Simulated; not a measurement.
# C: a faulty run and its cure

Intended: C, PBE, plane waves and PAW. The input:

```yaml
crystal:
  lattice:
    - [1.22804797, -2.12706182, 0.0]
    - [1.22804797, 2.12706182, 0.0]
    - [0.0, 0.0, 7.17326776]
  atoms:
    - { symbol: C, position: [0.08337946, 0.91662054, 0.7531376] }
    - { symbol: C, position: [0.58337946, 0.41662054, 0.2468624] }
    - { symbol: C, position: [0.91662054, 0.08337946, 0.2468624] }
    - { symbol: C, position: [0.41662054, 0.58337946, 0.7531376] }
basis:
  ecutwfc: 420
kpoints:
  mp_grid: { grid: [18, 18, 6] }
  mesh: [4, 4, 4]
hamiltonian:
  xc: pbe
scf:
  occupations: { method: gaussian, width: 0.1 }
output:
  forces: true
  stress: true
  eigenvalues: true
```

Command:

```bash
dft run input.yaml --threads 1 --pin off --max-ram 2560MiB --backend cpu --events-out ev --progress --plain --runs-dir out
```

The program printed:

```text
Error: YAML parse error: error: line 15 column 3: unknown field `mesh`, expected one of mp_grid, list, band_path, initial_grid, further_shifts
  --> <input>:15:3
   |
13 | kpoints:
14 |   mp_grid: { grid: [18, 18, 6] }
15 |   mesh: [4, 4, 4]
   |   ^ unknown field `mesh`, expected one of mp_grid, list, band_path, initial_grid, further_shifts
16 | hamiltonian:
17 |   xc: pbe
   |
```

**Question.** Name the fault and the cure.

**Answer.** The fault is a key that the program doesn't know. The parser takes only the keys that it knows. The cure is the key removed, its setting being given under the right name.

Fix:

```diff
 kpoints:
-  mesh: [4, 4, 4]
```

Result of the mended run: a largest force of 0.026 eV/Å, a pressure of 3.75 GPa.

The mended run took 9.6 s on 1 thread of Intel(R) Xeon(R) Platinum 8259CL CPU @ 2.50GHz (Skylake/Cascade Lake) (shared host), peak memory 0.46 GiB.

This form isn't the element's structure at ambient conditions.